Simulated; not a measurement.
# Relaxation of Zr2Au

All numbers below come from an electronic-structure code, DFT PBEsol, scalar-relativistic, plane waves, PAW. (420 eV cutoff, 12×12×4 k-mesh, Gaussian smearing of 0.10 eV, no spin polarisation)

What was changed: uniaxial strain along a, with b, c and atoms relaxed: -3.0 %.

Spin–orbit coupling is left out, which can shift energies with elements as heavy as these.

Command:

```bash
dft run input.yaml --threads 1 --pin off --max-ram 2560MiB --backend cpu --events-out ev --progress --plain --runs-dir out
```

Input:

```yaml
crystal:
  lattice:
    - [3.1676578384, 0.0, 0.0]
    - [0.0, 3.2901188373, 0.0]
    - [0.0, 0.0, 11.6185042939]
  atoms:
    - { symbol: Zr, position: [0.0, 0.0, 0.3401059075] }
    - { symbol: Zr, position: [0.5, 0.5, 0.1598940925] }
    - { symbol: Zr, position: [0.5, 0.5, 0.8401059075] }
    - { symbol: Zr, position: [0.0, 0.0, 0.6598940925] }
    - { symbol: Au, position: [0.0, 0.0, 0.0] }
    - { symbol: Au, position: [0.5, 0.5, 0.5] }
basis:
  ecutwfc: 420
kpoints:
  mp_grid: { grid: [12, 12, 4] }
hamiltonian:
  xc: pbesol
scf:
  occupations: { method: gaussian, width: 0.1 }
output:
  forces: true
  stress: true
  eigenvalues: true
relax:
  adjacent_minimum: "off"
  f_tol: 0.008
  max_steps: 40
  cell: { stress_tol: 0.015, fix: [a, angles] }
```

F is the free energy. Steps run on the plane waves of an earlier cell, but the last one, and at times one on the way, on a freshly chosen basis, so a repeated geometry can differ a little in energy. The held parts of the cell keep their stress, so P needn't end at zero.

Steps:

```
step F − F(1) (eV) largest force component (eV/Å) V (Å³/atom) P (GPa)
   1         0.0000                           0.012       20.181     2.08
   2         0.0000                           0.114       20.574    -0.63
   3        -0.0104                           0.008       20.355     0.77
   4        -0.0110                           0.000       20.325     0.94
   5        -0.0110                           0.000       20.326     0.91
   6        -0.0112                           0.000       20.326     0.91
```

Relaxed structure:

```
CELL_PARAMETERS angstrom
3.16766 0.00000 0.00000
0.00000 3.24853 0.00000
0.00000 0.00000 11.85140
ATOMIC_POSITIONS crystal
Zr 0.00000 0.00000 0.34007
Zr 0.50000 0.50000 0.15993
Zr 0.50000 0.50000 0.84007
Zr 0.00000 0.00000 0.65993
Au 0.00000 0.00000 0.00000
Au 0.50000 0.50000 0.50000
```

It takes space group Immm (No. 71, orthorhombic). The conventional cell has a = 3.168 Å, b = 3.249 Å, c = 11.851 Å, α = 90.00°, β = 90.00°, γ = 90.00°. Zr (site symmetry mm2) is surrounded by 4 Au at 2.96 Å and 8 Zr at 3.12 to 3.25 Å. Around Au (site symmetry mmm) lie 8 Zr at 2.96 Å and 4 Au at 3.17 to 3.25 Å.

The run converged. The run took 4.3 min on 1 thread of Arm Neoverse V2 (shared host), peak memory 0.85 GiB.